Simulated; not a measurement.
The cell is COD entry 9009127, as deposited and not checked against the literature; nothing was relaxed.

An input for Cs$_{2}$O: DFT, PBE, all-electron PAW with datasets made for the crystal, scalar-relativistic.

Command: `dft run input.yaml --threads 1 --pin off --max-ram 3072MiB --backend cpu --events-out ev --progress --plain --runs-dir out` The run took about 41 s on 1 thread of a shared machine.

```yaml
crystal:
  lattice:
    - [2.1279991083, 1.228600858, 6.33]
    - [-2.1279991083, 1.228600858, 6.33]
    - [0.0, -2.457201716, 6.33]
  atoms:
    - { symbol: Cs, position: [0.256, 0.256, 0.256] }
    - { symbol: Cs, position: [0.744, 0.744, 0.744] }
    - { symbol: O, position: [0.0, 0.0, 0.0] }
kpoints:
  mp_grid: { grid: [8, 8, 8] }
  band_path:
    path:
      - [0.0, 0.0, 0.0]
      - [0.5, 0.5, 0.5]
      - [0.8082189251, 0.1917810749, 0.5]
      - [0.5, -0.1917810749, 0.1917810749]
      - [0.5, 0.0, 0.0]
      - [0.0, 0.0, 0.0]
      - [0.3458905375, -0.3458905375, 0.0]
      - [0.6541094625, 0.0, 0.3458905375]
      - [0.5, 0.0, 0.5]
    npoints: 8
scf:
  occupations: { method: fermi_dirac, width: 0.03 }
hamiltonian:
  xc: pbe
  pseudopotentials: { kind: all_electron, datasets: crystal }
output:
  forces: true
  stress: true
  eigenvalues: true
  efg: { contact_densities: true }
```

Set-up and iterations as logged by the program (the results part is left out, to be predicted):

```
basis.fft_grid_basis auto: the FFT boxes are laid along the combinations [[1, 0, -1], [0, 1, -1], [0, 0, 1]] of the cell's own vectors, 4.256, 4.256 and 6.790 Å long. The dense box has 24×24×36 points. Along the cell's own vectors, as sized, it would have 36×36×36, 2.25 times as many. Of the 12 symmetry operations that the crystal satisfies within crystal.symmetry.tolerance (time reversal apart; of a slab, those that keep its plane) the dense box along the cell's own vectors carries 12, and the one as laid loses 8 of those. basis.fft_grid_basis: typed keeps the cell's own vectors: state it where this run's energies or levels are differenced outside the engine with another run's, or held beside a run that keeps those vectors.
hamiltonian.pseudopotentials.datasets: crystal makes datasets for this crystal and solves the spheres of its atoms anew in each pass: cutoff 220.0 eV, the density's 880.0 eV; for an error of 0.50 meV an atom under PBE, 1.5 meV for the cell; an energy difference from a run of another recipe may be off by several times the error for the cell, under r2SCAN by more, where some 0.1 meV an atom stays at smaller errors; O in spheres of 1.376 Å, 6 of its electrons in bands; Cs in spheres of 1.376 Å, 9 of its electrons in bands
Engine: dft
Pseudopotentials: kind: all_electron
Pseudopotential: Cs, paw, valence charge 9, recommended cutoff 220 eV (normal), Koelling and Harmon's equation, gaussian nucleus
Pseudopotential: O, paw, valence charge 6, recommended cutoff 220 eV (normal), Koelling and Harmon's equation, gaussian nucleus
Functional definition: PBE
  parameter kappa = 0.804
  parameter beta = 0.06672455060314922
  exchange = pbe_x(kappa = kappa, mu = beta*pi^2/3)
  correlation = pbe_c(beta = beta)
Crystal: 3 atoms, lattice volume = 99.297 Å³
Basis set: ecut = 220 eV, 729 PW (Γ), FFT grids on a1−a3, a2−a3, a3, exchange–correlation on 48×48×72 points (8 copies of the dense FFT grid, shifted against one another)
Bands: 16, of which v1, the nominal top of the filled ones, is band 12 counted from 1 (11 counted from 0)
Symmetry: 12 space group operations
Space group: R-3m (ITA 166), of the structure as read, at distance tolerance 4.6e-5 Å
k-points: 65 of 512
Non-local potential: Cs, projectors of the file, l = 0: 2, l = 1: 1, l = 2: 2, l = 3: 2
Non-local potential: O, projectors of the file, l = 0: 2, l = 1: 2
PAW form: soft (Blöchl's): semilocal exchange-correlation on the pseudo side does not see the compensation charge
PAW one-centre angular grid: Cs, 194 points (default); XC on its mesh's 1853 points in the sphere
PAW one-centre angular grid: O, 110 points (default); XC on its mesh's 2051 points in the sphere
Initial density: superposition of atomic densities (neutral atoms: chi_scale 0, normalization atom)
Initial wavefunctions: pseudopotential atomic-orbital guess
Functional: x = pbe(κ = 0.804, μ = 0.2195149727645171), c = pbe(β = 0.06672455060314922)
iter 1 solved again at ethr=7.77e-2 eV; its pass at ethr=1.00e-1 eV (dr2=1.87e1 eV) is discarded
SCF iter   1: F=—  HF=-425825.875459 eV  |F-HF|=—  |Δ(HF+E_count)|=         —  Δρ=9.98e-2  dr2=1.91e1  ethr=7.77e-2  ⟨swp⟩=2.1  Hψ=5492  notcnv=0
SCF iter   2: F=—  HF=-425828.967242 eV  |F-HF|=—  |Δ(HF+E_count)|=    3.09e0  Δρ=2.19e-1  dr2=9.88e1  ethr=7.77e-2  ⟨swp⟩=4.9  Hψ=3061  notcnv=0  defer=3  recentre
SCF iter   3: F=—  HF=-425821.469225 eV  |F-HF|=—  |Δ(HF+E_count)|=    7.50e0  Δρ=5.06e-2  dr2=6.36e0  ethr=7.77e-2  ⟨swp⟩=4.0  Hψ=2845  notcnv=0
SCF iter   4: F=—  HF=-425820.205696 eV  |F-HF|=—  |Δ(HF+E_count)|=    1.26e0  Δρ=2.24e-2  dr2=1.67e0  ethr=2.65e-2  ⟨swp⟩=3.0  Hψ=2187  notcnv=0  defer=1
iter 5 solved again at ethr=5.96e-4 eV; its pass at ethr=6.95e-3 eV (dr2=1.43e-1 eV) is discarded
SCF iter   5: F=—  HF=-425819.949764 eV  |F-HF|=—  |Δ(HF+E_count)|=   2.56e-1  Δρ=8.15e-3  dr2=1.49e-1  ethr=5.96e-4  ⟨swp⟩=2.7  Hψ=5349  notcnv=0  defer=7
SCF iter   6: F=—  HF=-425820.004533 eV  |F-HF|=—  |Δ(HF+E_count)|=   5.48e-2  Δρ=1.45e-2  dr2=5.85e-1  ethr=5.96e-4  ⟨swp⟩=4.2  Hψ=2791  notcnv=0  defer=7  recentre
SCF iter   7: F=—  HF=-425819.902839 eV  |F-HF|=—  |Δ(HF+E_count)|=   1.02e-1  Δρ=2.54e-3  dr2=9.89e-3  ethr=5.96e-4  ⟨swp⟩=4.2  Hψ=3233  notcnv=0  defer=3
SCF iter   8: F=—  HF=-425819.901977 eV  |F-HF|=—  |Δ(HF+E_count)|=   8.61e-4  Δρ=7.96e-4  dr2=1.06e-3  ethr=4.12e-5  ⟨swp⟩=4.1  Hψ=2554  notcnv=0  defer=3
SCF iter   9: F=—  HF=-425819.901807 eV  |F-HF|=—  |Δ(HF+E_count)|=   1.70e-4  Δρ=1.69e-4  dr2=7.77e-5  ethr=4.43e-6  ⟨swp⟩=3.0  Hψ=2336  notcnv=0  defer=1
SCF iter  10: F=—  HF=-425819.901814 eV  |F-HF|=—  |Δ(HF+E_count)|=   7.28e-6  Δρ=1.67e-4  dr2=6.26e-5  ethr=3.24e-7  ⟨swp⟩=2.4  Hψ=1859  notcnv=0  defer=1
iter 11 closing phase opened: the close's accurate solve read dr2=1.51e-7 eV against 9.38e-8 eV; the close is withheld, and while its budget lasts the loop goes on, solving accurately
SCF iter  11: F=-425819.901805 eV  HF=-425819.901805 eV  |F-HF|=2.71e-8  |Δ(HF+E_count)|=   8.84e-6  Δρ=7.58e-6  dr2=7.32e-8  ethr=2.61e-7  ⟨swp⟩=3.4  Hψ=6678  notcnv=0  defer=1
SCF iter  12: F=—  HF=-425819.901806 eV  |F-HF|=—  |Δ(HF+E_count)|=   2.89e-7  Δρ=1.26e-5  dr2=1.51e-7  ethr=1.00e-12  ⟨swp⟩=2.6  Hψ=1857  notcnv=0
SCF iter  13: F=-425819.901806 eV  HF=-425819.901806 eV  |F-HF|=8.85e-9  |Δ(HF+E_count)|=   2.92e-8  Δρ=2.81e-6  dr2=1.14e-8  ethr=1.00e-12  ⟨swp⟩=5.5  Hψ=4050  notcnv=0
```

Q: What pressure will this run report?

A: 0.96 GPa (positive in compression).

Q: How large will the largest force be?

A: 0.023 eV/Å.

Q: Is there a band gap?

A: 1.14 eV, indirect from L (0.5, 0, 0) to Γ.
